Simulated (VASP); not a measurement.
The system is GaAs.

```xyz
4
Lattice="3.9936 0.0000 0.0000 -1.9968 3.4586 0.0000 0.0000 0.0000 6.5861" Properties=species:S:1:pos:R:3 pbc="T T T"
Ga    0.0000    2.3057    6.5860
Ga    1.9968    1.1529    3.2929
As    0.0000    2.3057    2.4633
As    1.9968    1.1529    5.7564
```

Measurements of this composition are mostly on another form, of space group No. 216.

```yaml
Program: VASP 6.6.1
Task: relaxation of cell and atoms
Functional: PBE
Potentials_or_basis: VASP PAW PBE potentials, release 64 (Ga_d, As)
Cutoff: 600 eV
k_mesh: 12 × 12 × 6
Occupations: gaussian, width 0.1 eV
Spin: no spin polarisation
```

At the start: pressure 2.9 GPa; volume 22.74 Å³/atom.

Question: Where does the relaxation end?

Answer: Over 8 steps the energy falls by 8.9 meV/atom and the volume is 23.76 Å³/atom (+4.5 %); space group P6_3mc (No. 186, to 0.05 Å).

The path:
```tsv
step	energy change (eV)	largest force (eV/Å)	pressure (GPa)	volume (Å³)
1	0.0000	0.0128	2.94	90.97
2	-0.0314	0.0174	-0.90	96.56
3	-0.0357	0.0104	0.00	95.04
4	-0.0357	0.0109	-0.06	95.12
5	-0.0358	0.0010	0.02	95.01
6	-0.0358	0.0044	-0.02	95.04
7	-0.0358	0.0021	0.04	95.02
8	-0.0358	0.0034	0.01	95.03
```

Final structure:
```yaml
crystal:
  lattice:
    - [4.05238, 0.00000, 0.00000]
    - [-2.02619, 3.50947, 0.00000]
    - [0.00000, 0.00000, 6.68201]
  atoms:
    - { symbol: Ga, position: [0.33333, 0.66667, 0.99999] }
    - { symbol: Ga, position: [0.66667, 0.33333, 0.49999] }
    - { symbol: As, position: [0.33333, 0.66667, 0.37401] }
    - { symbol: As, position: [0.66667, 0.33333, 0.87401] }
```

The PBE cell relaxation behind this (4 atoms in its input) took 5 min on one MPI rank of Intel Xeon 6975P-C (Granite Rapids). Command: `mpirun -np 1 vasp_std > vasp.out`. The host was shared with other jobs.
